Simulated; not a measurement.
**Zr2SN2: the cell at several levels of theory**

One table from this session's results is given with a row withheld; the runs are named, their logs left out.

Program: an electronic-structure code. PAW datasets, plane waves, zero pressure. The values are computed, spin-unpolarised, and not measurements.

## The cell

It is trigonal, P-3m1 (No. 164); a = 3.605 Å, c = 6.412 Å in the conventional setting, 14.43 Å³ an atom. Around Zr lie 4 N at 2.16–2.24 Å and 3 S at 2.75 Å; around S lie 6 Zr at 2.75 Å; around N lie 4 Zr at 2.16–2.24 Å.

Coordinates:

```
CELL_PARAMETERS angstrom
3.60500 0.00000 0.00000
-1.80250 3.12202 0.00000
0.00000 0.00000 6.41200
ATOMIC_POSITIONS crystal
Zr 0.66667 0.33333 0.27930
Zr 0.33333 0.66667 0.72070
S 0.00000 0.00000 0.00000
N 0.66667 0.33333 0.62870
N 0.33333 0.66667 0.37130
```

The first run:

input.yaml reads:

```yaml
crystal:
  lattice:
    - [3.605, 0.0, 0.0]
    - [-1.8025, 3.1220215806, 0.0]
    - [0.0, 0.0, 6.412]
  atoms:
    - { symbol: Zr, position: [0.6666666667, 0.3333333333, 0.2793] }
    - { symbol: Zr, position: [0.3333333333, 0.6666666667, 0.7207] }
    - { symbol: S, position: [0.0, 0.0, 0.0] }
    - { symbol: "N", position: [0.6666666667, 0.3333333333, 0.6287] }
    - { symbol: "N", position: [0.3333333333, 0.6666666667, 0.3713] }
kpoints:
  mp_grid: { grid: [12, 12, 4] }
hamiltonian:
  xc: pbe
scf:
  occupations: { method: fermi_dirac, width: 0.02 }
relax:
  f_tol: 0.005
  cell: {}
output:
  write_density: true
  write_potential: true
  elf: true
  volumetric_format: npy
```

Run with:

```
dft run input.yaml --threads 2 --pin off --max-ram 29491MiB --backend cpu --events-out ev --progress --plain --runs-dir out
```

Among the steps run: PBE: cell and atoms; Relaxing with r2SCAN; Relaxation with PBEsol; LDA: cell and atoms.

One of the session's tables, all rows but one given; the rest of the session is left out.

```
 level  a (Å)  c (Å)  volume (Å³/atom)
   PBE  3.627  6.450            14.693
r2SCAN      ?      ?                 ?
PBEsol  3.593  6.369            14.240
   LDA  3.570  6.323            13.956
```

Q: Estimate the row for r2SCAN from the others.

**Answer.** a (Å): 3.618; c (Å): 6.439; volume (Å³/atom): 14.597. In the column «a (Å)» it lies between PBEsol (3.593) and PBE (3.627).

In words: The first relaxation changed the volume by +1.8 % from the start. The volume runs from LDA (least) to PBE (most), a spread of 5.3 %, or 1.7 % in length if all axes shared it alike.

Wall time of the runs with 5 atoms in the input: PBE relaxation, 26 s; r2SCAN relaxation, 27 s; PBEsol relaxation, 36 s; LDA relaxation, 38 s. They ran on 2 threads of AMD EPYC 7R13 (Zen 3). This isn't a like-for-like benchmark. The hosts were shared with other jobs. The program was a development build.
